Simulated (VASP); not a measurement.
# Find the fault: GaAs, bands with their orbital characters

GaAs, F-43m (no. 216), 2 atoms in the cell. PBE, projected bands; PAW potentials As, Ga_d (PBE set).

The run ends normally, but its results are wrong: orbital make-up of the valence top off by up to 0.590; orbital make-up of the conduction bottom off by up to 0.523.

The input:

INCAR:
```
ALGO = Normal ; EDIFF = 1E-6
ENCUT = 500 ; GGA = PE
ISMEAR = 0 ; KPAR = 2
KPOINTS_OPT_MODE = 0 ; LASPH = True
LCHARG = False ; LORBIT = 11
LREAL = False ; LWAVE = False
NBANDS = 16 ; NELM = 120
PREC = Accurate ; SIGMA = 0.02
```

KPOINTS:
```
Automatic mesh
0
Gamma
  7 7 7
  0 0 0
```

KPOINTS_OPT:
```
path GXWKGLUWLK,UX
10
line-mode
reciprocal
 0.0000000000  0.0000000000  0.0000000000  G
 0.5000000000  0.0000000000  0.5000000000  X

 0.5000000000  0.0000000000  0.5000000000  X
 0.5000000000  0.2500000000  0.7500000000  W

 0.5000000000  0.2500000000  0.7500000000  W
 0.3750000000  0.3750000000  0.7500000000  K

 0.3750000000  0.3750000000  0.7500000000  K
 0.0000000000  0.0000000000  0.0000000000  G

 0.0000000000  0.0000000000  0.0000000000  G
 0.5000000000  0.5000000000  0.5000000000  L

 0.5000000000  0.5000000000  0.5000000000  L
 0.6250000000  0.2500000000  0.6250000000  U

 0.6250000000  0.2500000000  0.6250000000  U
 0.5000000000  0.2500000000  0.7500000000  W

 0.5000000000  0.2500000000  0.7500000000  W
 0.5000000000  0.5000000000  0.5000000000  L

 0.5000000000  0.5000000000  0.5000000000  L
 0.3750000000  0.3750000000  0.7500000000  K

 0.6250000000  0.2500000000  0.6250000000  U
 0.5000000000  0.0000000000  0.5000000000  X
```

POSCAR:
```
GaAs
1.0
    0.0000000000      2.8268500000      2.8268500000
    2.8268500000      0.0000000000      2.8268500000
    2.8268500000      2.8268500000      0.0000000000
As Ga
1 1
Direct
    0.7500000000      0.7500000000      0.7500000000
    0.0000000000      0.0000000000      0.0000000000
```

Commands:
```
cat potpaw_PBE.64/As/POTCAR potpaw_PBE.64/Ga_d/POTCAR > POTCAR
mpirun -np 2 vasp_std > vasp.out
```

## Answer

Cause: no diagonalisation at the extra k points. KPOINTS_OPT_MODE = 0 doesn't diagonalise at the extra k points, so their levels aren't eigenvalues.

Changes that mend it:
```
- KPOINTS_OPT_MODE = 0
```

The working inputs serve as the yardstick here. Their own meshes and cutoffs needn't be converged.

Time and hardware: 3 timed runs behind this (inputs of 2 atoms) needed 3.8 s to 2.3 min of wall time each, on 2 MPI ranks of AMD EPYC 9R45 (Zen 5). For example: PBE relaxation, 2.3 min. The hosts were shared with other jobs.
